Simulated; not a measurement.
# MgSe (Fm-3m): a series of runs

Runs on MgSe. Level: PBE. Tasks: band structure.

Everything below comes from runs of the program. Logs are shortened: lines on timing, memory, paths and dates and some standing lists are left out, and cuts for length are marked.

## (1) The crystal as given

It takes space group Fm-3m (No. 225, cubic). The conventional cell has a = 5.451 Å, b = 5.451 Å, c = 5.451 Å, α = 90.00°, β = 90.00°, γ = 90.00°. Se (site symmetry m-3m) has 6 Mg at 2.73 Å as nearest neighbours. Around Mg (site symmetry m-3m) lie 6 Se at 2.73 Å.

## (2) Band structure, PBE

The input, input.yaml:

```yaml
crystal:
  lattice:
    - [0.0, 2.7255, 2.7255]
    - [2.7255, 0.0, 2.7255]
    - [2.7255, 2.7255, 0.0]
  atoms:
    - { symbol: Se, position: [0.5, 0.5, 0.5] }
    - { symbol: Mg, position: [0.0, 0.0, 0.0] }
hamiltonian:
  xc: pbe
  pseudopotentials: { kind: nc, accuracy: standard }
kpoints:
  mp_grid: { grid: [8, 8, 8] }
  band_path:
    path:
      - [[0.0, 0.0, 0.0], [0.5, 0.0, 0.5], [0.5, 0.25, 0.75], [0.375, 0.375, 0.75], [0.0, 0.0, 0.0], [0.5, 0.5, 0.5], [0.625, 0.25, 0.625], [0.5, 0.25, 0.75], [0.5, 0.5, 0.5], [0.375, 0.375, 0.75]]
      - [[0.625, 0.25, 0.625], [0.5, 0.0, 0.5]]
    npoints: 14
scf:
  occupations: { method: fermi_dirac, width: 0.05 }
  n_extra_bands: 6
output:
  forces: true
  stress: true
  eigenvalues: true
  fatbands: true
```

Potentials or basis: PseudoDojo standard (PBE files).

Run with:

```sh
> dft run input.yaml --threads 2 --pin off --max-ram 5632MiB --backend cpu --events-out ev --progress --plain --runs-dir out
```

The program printed:

```text
Warning: RAYON_NUM_THREADS=2 ignored (pool sized by the plan → 2); use --threads N
scf.n_extra_bands = 6 over 13 filled bands (N_el = 26.0): the run solves 19 bands
Engine: dft, x86_64-unknown-linux-gnu
Pseudopotentials: kind: nc
Pseudopotential: Se, nc, valence charge 16, recommended cutoff 1170.089609 eV (normal), Se.nc.paw (PseudoDojo's, or run here from an input of PseudoDojo's; its table is named by hamiltonian.pseudopotentials.accuracy)
Pseudopotential: Mg, nc, valence charge 10, recommended cutoff 1142.878222 eV (normal), Mg.nc.paw (PseudoDojo's, or run here from an input of PseudoDojo's; its table is named by hamiltonian.pseudopotentials.accuracy)
Functional definition: PBE
  parameter kappa = 0.804
  parameter beta = 0.06672455060314922
  exchange = pbe_x(kappa = kappa, mu = beta*pi^2/3)
  correlation = pbe_c(beta = beta)
Crystal: 2 atoms, lattice volume = 40.492 Å³
Basis set: ecut = 1170.089609 eV, 3695 PW (Γ), exchange–correlation on 90×90×90 points (8 copies of the dense FFT grid, shifted against one another)
Bands: 19, of which v1, the nominal top of the filled ones, is band 13 counted from 1 (12 counted from 0)
Symmetry: 48 space group operations
Space group: Fm-3m (ITA 225), of the structure as read, at distance tolerance 3.4e-5 Å
k-points: 29 of 512
Non-local potential: Se, projectors of the file, l = 0: 2, l = 1: 2, l = 2: 2
Non-local potential: Mg, projectors of the file, l = 0: 2, l = 1: 2
Initial density: superposition of atomic densities (chi_scale 0.1, normalization cell, long waves kept (reshape's long-wave potential 0.00 eV rms))
Initial wavefunctions: pseudopotential atomic-orbital guess
Functional: x = pbe(κ = 0.804, μ = 0.2195149727645171), c = pbe(β = 0.06672455060314922)
SCF iter   1: F=—  HF=-4918.146169 eV  |F-HF|=—  |Δ(HF+E_count)|=         —  Δρ=6.48e-2  dr2=9.11e-1  ethr=3.10e-3  ⟨swp⟩=5.8  Hψ=2944  notcnv=0
preconditioner: auto → none  [insulator: Δε(μ)=1.145 eV  Ē_g=12.581 eV  σ=0.050 eV  W_gap=1.00  n_scr=14 (ndim 8)  ℏωp=16.5 eV  f_vac=0.000  D(μ)=0.00/eV (n_scr^D=0)  ε∞_Penn≈2.7]
SCF iter   2: F=—  HF=-4917.731697 eV  |F-HF|=—  |Δ(HF+E_count)|=   4.14e-1  Δρ=1.97e-2  dr2=8.21e-2  ethr=3.10e-3  ⟨swp⟩=3.1  Hψ=1253  notcnv=0  defer=43
SCF iter   3: F=—  HF=-4917.723212 eV  |F-HF|=—  |Δ(HF+E_count)|=   8.49e-3  Δρ=7.31e-3  dr2=6.88e-3  ethr=3.16e-4  ⟨swp⟩=2.0  Hψ=993  notcnv=0  defer=43
SCF iter   4: F=—  HF=-4917.725228 eV  |F-HF|=—  |Δ(HF+E_count)|=   2.02e-3  Δρ=1.50e-3  dr2=3.21e-4  ethr=2.65e-5  ⟨swp⟩=2.8  Hψ=775  notcnv=0  defer=43
SCF iter   5: F=—  HF=-4917.725373 eV  |F-HF|=—  |Δ(HF+E_count)|=   1.45e-4  Δρ=9.96e-5  dr2=1.40e-6  ethr=1.23e-6  ⟨swp⟩=2.0  Hψ=619  notcnv=0  defer=43
SCF iter   6: F=—  HF=-4917.725329 eV  |F-HF|=—  |Δ(HF+E_count)|=   4.36e-5  Δρ=2.58e-5  dr2=6.12e-8  ethr=3.85e-10  ⟨swp⟩=12.4  Hψ=2945  notcnv=0
SCF iter   7: F=-4917.725329 eV  HF=-4917.725329 eV  |F-HF|=1.70e-10  |Δ(HF+E_count)|=   1.11e-8  Δρ=3.00e-6  dr2=1.24e-9  ethr=2.35e-10  ⟨swp⟩=2.7  Hψ=1930  notcnv=0
SCF 1 converged in 7 iterations: F = -4917.725329 eV  dr2 = 1.24e-9
NSCF: frozen V_eff on 142 k-points
SCF converged after 7 iterations
Free energy (F): -4917.725329 eV
Harris-Foulkes:  -4917.725329 eV  (|F-HF|=1.70e-10)
Internal energy: -4917.725329 eV  (E = F + TS)
E sigma→0 (E₀):  -4917.725329 eV
Fermi energy:    9.003465 eV
--- Per-component energies (eV) ---
  E_band       = -693.830011
  E_kinetic    = 3056.962511
  E_local      = -4024.126440  (includes V_loc(G=0)·N_el)
  E_nonlocal   = -1934.092513
  E_hartree    = 1476.337416
  E_xc         = -876.348424
  E_vxc        = -745.248158  (∫ρ·V_xc dr)
  E_ewald      = -2616.457878
  E_smearing   = -0.000000  (= −TS)
  E_closure    = -0.000000  (closes the sum)
  Σ components = -4917.725329   (vs F -4917.725329, Δ=0.00e0)
--- Forces (eV/Å), atoms counted from 1 ---
  atom   1  Se     0.00000000    -0.00000000     0.00000000
  atom   2  Mg    -0.00000000     0.00000000     0.00000000
  max |Σ_I F_I| component: 7.36e-28 eV/Å
--- Stress (GPa, compression-positive) ---
        2.093394       0.000000      -0.000000
       -0.000000       2.093394       0.000000
        0.000000       0.000000       2.093394
  P = ⅓ Tr σ = 2.0934 GPa (20.934 kbar)
--- Band table (eV; the first three rows and the last of 29) ---
  k-point 0: bands = ["-67.3218", "-38.2120", "-38.2120", "-38.2042", "-38.2042", "-38.2042", "-34.0749", "-34.0749", "-34.0749", "-4.8735", "8.0721", "8.0721", "8.0721", "10.6699", "15.5259", "15.5259", "15.5259", "18.1212", "18.1212"]
  k-point 1: bands = ["-67.3218", "-38.2120", "-38.2120", "-38.2041", "-38.2041", "-38.2041", "-34.0754", "-34.0749", "-34.0749", "-4.7403", "6.8554", "7.9722", "7.9722", "11.6359", "15.2008", "15.7488", "15.7488", "17.0894", "17.0894"]
  k-point 2: bands = ["-67.3217", "-38.2121", "-38.2121", "-38.2041", "-38.2040", "-38.2040", "-34.0767", "-34.0750", "-34.0750", "-4.3834", "5.0612", "7.7558", "7.7558", "12.2034", "15.1712", "15.1712", "15.8529", "17.7065", "17.7065"]
  k-point 28: bands = ["-67.3216", "-38.2121", "-38.2120", "-38.2039", "-38.2039", "-38.2035", "-34.0771", "-34.0771", "-34.0760", "-3.3974", "4.7617", "4.7617", "5.5250", "12.6277", "15.0714", "15.6646", "15.6646", "21.2237", "21.2237"]
```

Run time: 2.4 s. Hardware: 2 threads of AMD EPYC 9R45 (Zen 5), shared host; peak memory 0.55 GiB.

Results:

| Item | Value |
| --- | --- |
| Free energy | -4917.7253 eV |
| Pressure | 2.1 GPa |
| Band gap on the k mesh | 1.82 eV, indirect (least direct gap 2.60 eV) |
| Band gap along the path | 1.82 eV, indirect (least direct gap 2.60 eV) |

Levels at the corners of the path, in eV from the valence-band top:
| point | band 9 | band 10 | band 11 | band 12 | band 13 | band 14 | band 15 | band 16 | band 17 | band 18 |
| --- | --- | --- | --- | --- | --- | --- | --- | --- | --- | --- |
| Γ | -42.15 | -12.95 | 0.00 | 0.00 | 0.00 | 2.60 | 7.45 | 7.45 | 7.45 | 10.05 |
| X | -42.15 | -11.51 | -4.25 | -1.78 | -1.78 | 1.82 | 3.99 | 11.74 | 12.20 | 12.20 |
| W | -42.15 | -11.47 | -3.31 | -3.31 | -2.55 | 4.56 | 7.00 | 7.59 | 7.59 | 13.15 |
| K | -42.15 | -11.51 | -3.77 | -3.33 | -1.43 | 3.06 | 6.30 | 8.97 | 9.86 | 10.47 |
| Γ | -42.15 | -12.95 | 0.00 | 0.00 | 0.00 | 2.60 | 7.45 | 7.45 | 7.45 | 10.05 |
| L | -42.15 | -11.82 | -4.94 | -0.58 | -0.58 | 3.83 | 6.12 | 6.12 | 8.66 | 11.47 |
| U | -42.15 | -11.51 | -3.77 | -3.33 | -1.43 | 3.06 | 6.30 | 8.97 | 9.86 | 10.47 |
| W | -42.15 | -11.47 | -3.31 | -3.31 | -2.55 | 4.56 | 7.00 | 7.59 | 7.59 | 13.15 |
| L | -42.15 | -11.82 | -4.94 | -0.58 | -0.58 | 3.83 | 6.12 | 6.12 | 8.66 | 11.47 |
| K | -42.15 | -11.51 | -3.77 | -3.33 | -1.43 | 3.06 | 6.30 | 8.97 | 9.86 | 10.47 |
| U | -42.15 | -11.51 | -3.77 | -3.33 | -1.43 | 3.06 | 6.30 | 8.97 | 9.86 | 10.47 |
| X | -42.15 | -11.51 | -4.25 | -1.78 | -1.78 | 1.82 | 3.99 | 11.74 | 12.20 | 12.20 |

## (3) Band structure, PBE

Edit input.yaml of step 2 so:

```diff
@@ -10,3 +10,3 @@
   xc: pbe
-  pseudopotentials: { kind: nc, accuracy: standard }
+  pseudopotentials: { kind: nc, accuracy: stringent }
 kpoints:
@@ -25,2 +25,2 @@
   eigenvalues: true
-  fatbands: true
+  fatbands: false
```

Potentials or basis: PseudoDojo stringent (PBE files).

Run with:

```sh
> dft run input.yaml --threads 2 --pin off --max-ram 5632MiB --backend cpu --events-out ev --progress --plain --runs-dir out
```

Wall time 2.6 s (2 threads of AMD EPYC 9R45 (Zen 5), shared host); peak memory 0.69 GiB.

It converged, with:

| Property | Result |
| --- | --- |
| Free energy | -10823.3137 eV |
| Pressure | 2.1 GPa |
| Band gap on the k mesh | 1.82 eV, indirect (least direct gap 2.60 eV) |
| Band gap along the path | 1.82 eV, indirect (least direct gap 2.60 eV) |

Levels at the corners of the path, in eV from the valence-band top:
| point | band 14 | band 15 | band 16 | band 17 | band 18 | band 19 | band 20 | band 21 |
| --- | --- | --- | --- | --- | --- | --- | --- | --- |
| Γ | -12.94 | 0.00 | 0.00 | 0.00 | 2.60 | 7.45 | 7.45 | 7.45 |
| X | -11.50 | -4.26 | -1.78 | -1.78 | 1.82 | 3.98 | 11.75 | 12.20 |
| W | -11.47 | -3.31 | -3.31 | -2.55 | 4.56 | 7.00 | 7.59 | 7.59 |
| K | -11.51 | -3.77 | -3.33 | -1.43 | 3.06 | 6.30 | 8.97 | 9.86 |
| Γ | -12.94 | 0.00 | 0.00 | 0.00 | 2.60 | 7.45 | 7.45 | 7.45 |
| L | -11.82 | -4.94 | -0.58 | -0.58 | 3.83 | 6.12 | 6.12 | 8.65 |
| U | -11.51 | -3.77 | -3.33 | -1.43 | 3.06 | 6.30 | 8.97 | 9.86 |
| W | -11.47 | -3.31 | -3.31 | -2.55 | 4.56 | 7.00 | 7.59 | 7.59 |
| L | -11.82 | -4.94 | -0.58 | -0.58 | 3.83 | 6.12 | 6.12 | 8.65 |
| K | -11.51 | -3.77 | -3.33 | -1.43 | 3.06 | 6.30 | 8.97 | 9.86 |
| U | -11.51 | -3.77 | -3.33 | -1.43 | 3.06 | 6.30 | 8.97 | 9.86 |
| X | -11.50 | -4.26 | -1.78 | -1.78 | 1.82 | 3.98 | 11.75 | 12.20 |

## (4) Band structure, PBE

Edit input.yaml of step 3 so:

```diff
@@ -10,3 +10,3 @@
   xc: pbe
-  pseudopotentials: { kind: nc, accuracy: stringent }
+  pseudopotentials: { kind: paw, source: dft }
 kpoints:
```

Potentials or basis: built-in PAW earlier set.

Run with:

```sh
> dft run input.yaml --threads 2 --pin off --max-ram 5632MiB --backend cpu --events-out ev --progress --plain --runs-dir out
```

The program printed:

```text
Warning: RAYON_NUM_THREADS=2 ignored (pool sized by the plan → 2); use --threads N
scf.n_extra_bands = 6 over 13 filled bands (N_el = 26.0): the run solves 19 bands
[... 1 set-up line as earlier in the session ...]
Pseudopotentials: kind: paw
Pseudopotential: Se, paw, valence charge 16, recommended cutoff 580 eV (normal), Se.paw
Pseudopotential: Mg, paw, valence charge 10, recommended cutoff 620 eV (normal), Mg.paw
[... 5 set-up lines as earlier in the session ...]
Crystal: 2 atoms, lattice volume = 40.492 Å³
Basis set: ecut = 620 eV, 1411 PW (Γ), exchange–correlation on 64×64×64 points (8 copies of the dense FFT grid, shifted against one another)
Bands: 19, of which v1, the nominal top of the filled ones, is band 13 counted from 1 (12 counted from 0)
[... 2 set-up lines as earlier in the session ...]
k-points: 29 of 512
Non-local potential: Se, projectors of the file, l = 0: 2, l = 1: 2, l = 2: 3, l = 3: 1
Non-local potential: Mg, projectors of the file, l = 0: 2, l = 1: 3, l = 2: 1, l = 3: 1
PAW form: soft (Blöchl's): semilocal exchange-correlation on the pseudo side does not see the compensation charge
PAW one-centre angular grid: Se, 590 points (default); XC on 64 Gauss nodes
PAW one-centre angular grid: Mg, 194 points (default); XC on 64 Gauss nodes
[... 3 set-up lines as earlier in the session ...]
SCF iter   1: F=—  HF=-7395.758343 eV  |F-HF|=—  |Δ(HF+E_count)|=         —  Δρ=5.58e-2  dr2=7.26e-1  ethr=3.10e-3  ⟨swp⟩=5.1  Hψ=2532  notcnv=0  defer=1
preconditioner: auto → none  [insulator: Δε(μ)=1.220 eV  Ē_g=12.600 eV  σ=0.050 eV  W_gap=1.00  n_scr=14 (ndim 8)  ℏωp=16.5 eV  f_vac=0.000  D(μ)=0.00/eV (n_scr^D=0)  ε∞_Penn≈2.7]
SCF iter   2: F=—  HF=-7395.446858 eV  |F-HF|=—  |Δ(HF+E_count)|=   3.11e-1  Δρ=1.77e-2  dr2=7.45e-2  ethr=2.79e-3  ⟨swp⟩=2.9  Hψ=1217  notcnv=0  defer=43
SCF iter   3: F=—  HF=-7395.436907 eV  |F-HF|=—  |Δ(HF+E_count)|=   9.95e-3  Δρ=6.48e-3  dr2=9.19e-3  ethr=2.86e-4  ⟨swp⟩=3.0  Hψ=1000  notcnv=0  defer=43
SCF iter   4: F=—  HF=-7395.437028 eV  |F-HF|=—  |Δ(HF+E_count)|=   1.21e-4  Δρ=8.94e-4  dr2=3.59e-4  ethr=3.53e-5  ⟨swp⟩=3.0  Hψ=987  notcnv=0  defer=43
SCF iter   5: F=—  HF=-7395.436967 eV  |F-HF|=—  |Δ(HF+E_count)|=   6.03e-5  Δρ=1.42e-4  dr2=4.37e-6  ethr=1.38e-6  ⟨swp⟩=2.0  Hψ=856  notcnv=0  defer=43
SCF iter   6: F=—  HF=-7395.436960 eV  |F-HF|=—  |Δ(HF+E_count)|=   7.21e-6  Δρ=1.88e-5  dr2=1.57e-7  ethr=1.68e-8  ⟨swp⟩=2.0  Hψ=663  notcnv=0  defer=43
SCF iter   7: F=-7395.436960 eV  HF=-7395.436960 eV  |F-HF|=9.96e-10  |Δ(HF+E_count)|=   6.59e-8  Δρ=3.79e-6  dr2=5.30e-9  ethr=3.85e-10  ⟨swp⟩=9.0  Hψ=2211  notcnv=0
SCF 1 converged in 7 iterations: F = -7395.436960 eV  dr2 = 5.30e-9
NSCF: frozen V_eff on 142 k-points
SCF converged after 7 iterations
Free energy (F): -7395.436960 eV
Harris-Foulkes:  -7395.436960 eV  (|F-HF|=9.96e-10)
Internal energy: -7395.436960 eV  (E = F + TS)
E sigma→0 (E₀):  -7395.436960 eV
Fermi energy:    9.152397 eV
--- Per-component energies (eV) ---
  E_band       = -688.791641
  E_kinetic    = 366.368699
  E_local      = -3760.294507  (includes V_loc(G=0)·N_el)
  E_nonlocal   = -744.577139
  E_hartree    = 1434.730503
  E_xc         = -214.352850
  E_vxc        = -182.673897  (∫ρ·V_xc dr)
  E_paw        = -1860.853598  (= ΣΔE_a)
  E_vpaw       = 762.923121  (= ΣTr[D̂ρ^β])
  E_aug_tail   = -0.000190  (compensation charges beyond the density's cutoff)
  E_ewald      = -2616.457878
  E_smearing   = -0.000000  (= −TS)
  E_closure    = -0.000000  (closes the sum)
  Σ components = -7395.436960   (vs F -7395.436960, Δ=0.00e0)
--- Forces (eV/Å), atoms counted from 1 ---
  atom   1  Se     0.00000000    -0.00000000     0.00000000
  atom   2  Mg    -0.00000000     0.00000000     0.00000000
  max |Σ_I F_I| component: 5.37e-29 eV/Å
--- Stress (GPa, compression-positive) ---
        2.027717      -0.000000      -0.000000
        0.000000       2.027717       0.000000
       -0.000000      -0.000000       2.027717
  P = ⅓ Tr σ = 2.0277 GPa (20.277 kbar)
--- Band table (eV; the first three rows and the last of 29) ---
  k-point 0: bands = ["-67.1225", "-37.9831", "-37.9831", "-37.9770", "-37.9770", "-37.9770", "-33.8764", "-33.8764", "-33.8764", "-4.7258", "8.2200", "8.2200", "8.2200", "10.8238", "15.6468", "15.6468", "15.6468", "18.2214", "18.2214"]
  k-point 1: bands = ["-67.1225", "-37.9832", "-37.9832", "-37.9769", "-37.9769", "-37.9769", "-33.8769", "-33.8764", "-33.8764", "-4.5926", "7.0035", "8.1190", "8.1190", "11.7883", "15.3307", "15.8727", "15.8727", "17.2116", "17.2116"]
  k-point 2: bands = ["-67.1225", "-37.9832", "-37.9832", "-37.9769", "-37.9768", "-37.9768", "-33.8782", "-33.8765", "-33.8765", "-4.2356", "5.2088", "7.9004", "7.9004", "12.3511", "15.3096", "15.3096", "15.9991", "17.8245", "17.8245"]
  k-point 28: bands = ["-67.1224", "-37.9832", "-37.9831", "-37.9767", "-37.9767", "-37.9763", "-33.8786", "-33.8786", "-33.8776", "-3.2500", "4.9083", "4.9083", "5.6718", "12.7740", "15.2185", "15.7985", "15.7985", "21.3573", "21.3573"]
```

Run time: 0.96 s. Hardware: 2 threads of AMD EPYC 9R45 (Zen 5), shared host; peak memory 0.38 GiB.

What came out:

- Free energy: -7395.4370 eV
- Pressure: 2.0 GPa
- Band gap on the k mesh: 1.82 eV, indirect (least direct gap 2.60 eV)
- Band gap along the path: 1.82 eV, indirect (least direct gap 2.60 eV)

Levels at the corners of the path, in eV from the valence-band top:
```tsv
point	band 11	band 12	band 13	band 14	band 15	band 16
Γ	0.00	0.00	0.00	2.60	7.43	7.43
X	-4.26	-1.78	-1.78	1.82	3.97	11.75
W	-3.31	-3.31	-2.55	4.55	7.00	7.58
K	-3.77	-3.33	-1.43	3.06	6.29	8.96
Γ	0.00	0.00	0.00	2.60	7.43	7.43
L	-4.94	-0.58	-0.58	3.83	6.12	6.12
U	-3.77	-3.33	-1.43	3.06	6.29	8.96
W	-3.31	-3.31	-2.55	4.55	7.00	7.58
L	-4.94	-0.58	-0.58	3.83	6.12	6.12
K	-3.77	-3.33	-1.43	3.06	6.29	8.96
U	-3.77	-3.33	-1.43	3.06	6.29	8.96
X	-4.26	-1.78	-1.78	1.82	3.97	11.75
```

Expect the measured gap to be larger: semilocal functionals such as PBE lack the derivative discontinuity.

(Part 1 of 2 ends here.)
